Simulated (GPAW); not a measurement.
Wanted: an ASE script for a GPAW 26.7.0 run.

```
Task                : single point
Functional          : PBE
Potentials or basis : GPAW PAW data sets (gpaw-data 1.2.1)
Cutoff              : 600 eV
Basis               : pw
k mesh              : 8 × 8 × 5
Occupations         : fermi-dirac, width 0.05 eV
Spin                : no spin polarisation
Maxiter             : 150
```

The structure of Te2Pd lies in POSCAR:

```
Te2Pd
1.0
    3.8668799136      0.0000000000      0.0000000000
   -1.9334399520      3.4883502500      0.0000000000
    0.0000000000      0.0000000000      5.1180000600
Te Pd
2 1
Direct
    0.3333333333      0.6666666667      0.2500000000
    0.6666666667      0.3333333333      0.7500000000
    0.0000000000      0.0000000000      0.0000000000
```

The cell isn't the ideal one: strain = -0.04.

The input as run:

run.py

```python
from ase.dft.bandgap import bandgap
from ase.io import read, write
from ase.units import GPa
from gpaw import GPAW, PW

atoms = read('POSCAR')

calc = GPAW(mode=PW(600),
            xc='PBE',
            kpts={'size': (8, 8, 5), 'gamma': True},
            occupations={'name': 'fermi-dirac', 'width': 0.05},
            nbands=26,
            convergence={'density': 1e-05, 'energy': 1e-05},
            maxiter=150,
            txt='gpaw.txt')
atoms.calc = calc
energy = atoms.get_potential_energy()
forces = atoms.get_forces()
stress = atoms.get_stress()
calc.write('gs.gpw')
write('result.traj', atoms)
print(f'Energy: {energy:.6f} eV')
print('Forces (eV/A):')
print(forces.round(4))
print('Stress (GPa):', (stress / GPa).round(3))
print('Fermi level:', round(calc.get_fermi_level(), 4), 'eV')
print(f'Gap: {bandgap(calc)[0]:.4f} eV, direct: {bandgap(calc, direct=True)[0]:.4f} eV')
```

Potentials or basis: GPAW PAW data sets (gpaw-data 1.2.1), pw.

Run with:

```sh
$ OMP_NUM_THREADS=1 python run.py
```

Results of the run:

| Quantity | Value |
| --- | --- |
| Pressure | 12.5 GPa |
| Largest force | 1.465 eV/Å |
| Band gap on the k mesh | none (metal or under the smearing width) |

Caveat: the density grid can change from cell to cell, which puts small steps into energies and stress; forces of over 1 eV/Å show positions far from the minimum, so gaps and moduli don't describe the material at rest.

Wall time 2.7 min on 1 thread of Arm Neoverse V2, on a shared host, peak memory 0.39 GiB.
